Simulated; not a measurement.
# CsAuBr3, space group Pm-3m: a charge-density difference against the sublattices

Run with an electronic-structure code through its Python package.

`drho_csaubr3.py`:
```python
from dataclasses import dataclass
import warnings

import dft
import numpy as np


@dataclass
class RunConfig:
    functional: str = 'PBEsol'
    dispersion: str = 'd3bjatm'
    max_iterations: int = 80
    extra_bands: int = 16
    width_ev: float = 0.02
    ecut: int = 460
    kgrid: tuple[int, ...] = (4, 4, 4)


cfg = RunConfig()

VECTORS = np.array([
    [5.47254, 0.0, 0.0],
    [0.0, 5.47254, 0.0],
    [0.0, 0.0, 5.47254],
])
SITES = [
    ('Cs', (0.5, 0.5, 0.5)),
    ('Au', (0.0, 0.0, 0.0)),
    ('Br', (0.0, 0.0, 0.5)),
    ('Br', (0.5, 0.0, 0.0)),
    ('Br', (0.0, 0.5, 0.0)),
]


def make_crystal(cell):
    crystal = dft.Crystal(lattice=dft.Lattice.of(cell))
    for symbol, position in SITES:
        crystal = crystal.atom(symbol, position)
    return crystal

warnings.simplefilter('ignore', dft.DeckWarning)

def solve(crystal):
    return (
        crystal.calculation()
        .functional(cfg.functional, dispersion=cfg.dispersion)
        .scf(max_iterations=cfg.max_iterations, extra_bands=cfg.extra_bands)
        .occupations(dft.OccupationsMethod.COLD, width=cfg.width_ev)
        .basis(cfg.ecut, grid_basis='typed')
        .kpoints(*cfg.kgrid)
        .density()
        .run(threads=1)
    )


whole = solve(make_crystal(VECTORS))
difference = whole.density().channels[0].density_e_per_ang3.copy()
binding = whole.report['free_energy_ev']
for element in ['Cs', 'Au', 'Br']:
    part = dft.Crystal(lattice=dft.Lattice.of(VECTORS))
    for symbol, position in SITES:
        if symbol == element:
            part = part.atom(symbol, position)
    alone = solve(part)
    difference -= alone.density().channels[0].density_e_per_ang3
    binding -= alone.report['free_energy_ev']
    print(f'{element} sublattice: {alone.report["n_electrons"]:g} electrons, {alone.report["n_iterations"]} iterations')

voxel = abs(np.linalg.det(VECTORS)) / difference.size
print(f'energy of the crystal less its unpolarised sublattices: {binding / len(SITES):.4f} eV/atom')
print(f'net charge of the difference {difference.sum() * voxel:.5f} e, charge moved {0.5 * np.abs(difference).sum() * voxel:.3f} e')
print(f'extremes {difference.min():.4f} and {difference.max():.4f} e/A^3')
for (symbol, position) in SITES:
    index = tuple(int(round(p * n)) % n for p, n in zip(position, difference.shape))
    print(f'  change of the pseudo-density at the grid point nearest {symbol}: {difference[index]:+.4f} e/A^3')
```

`python drho_csaubr3.py` gives:
```text
Cs sublattice: 9 electrons, 5 iterations
Au sublattice: 19 electrons, 6 iterations
Br sublattice: 21 electrons, 7 iterations
energy of the crystal less its unpolarised sublattices: -2.4370 eV/atom
net charge of the difference -0.00000 e, charge moved 0.703 e
extremes -0.2175 and 0.0522 e/A^3
  change of the pseudo-density at the grid point nearest Cs: -0.0081 e/A^3
  change of the pseudo-density at the grid point nearest Au: -0.0620 e/A^3
  change of the pseudo-density at the grid point nearest Br: -0.0187 e/A^3
  change of the pseudo-density at the grid point nearest Br: -0.0187 e/A^3
  change of the pseudo-density at the grid point nearest Br: -0.0187 e/A^3
```

Notes:
- The settings weren't tested for convergence.
- The cell holds an odd number of electrons and is run without spin, so a magnetic state may lie lower.
- Dispersion corrections can be off by several per cent in the lattices of metals, and by several GPa in the pressure at a fixed cell.
- The mesh is modest for a metal, so energies can be off by several to tens of meV an atom and pressures by half a GPa or more; differences at equal mesh fare better.
- Spin-orbit coupling, which matters for elements this heavy, is left out.
- Densities and potentials on the grid are those of the valence electrons, and inside the cores they hang on the potentials used.
- The structure comes from a database of computed cells and needn't be a stable or known phase.
- Charge moved counts every rearrangement, bonding and polarisation too, and is no transfer between atoms; the bare sublattices are artificial references. Values near the nuclei depend on the potentials.
- Wall time of the script: 7.9 s on 1 thread of Arm Neoverse V2, with other jobs on the host, peak memory 0.48 GiB.
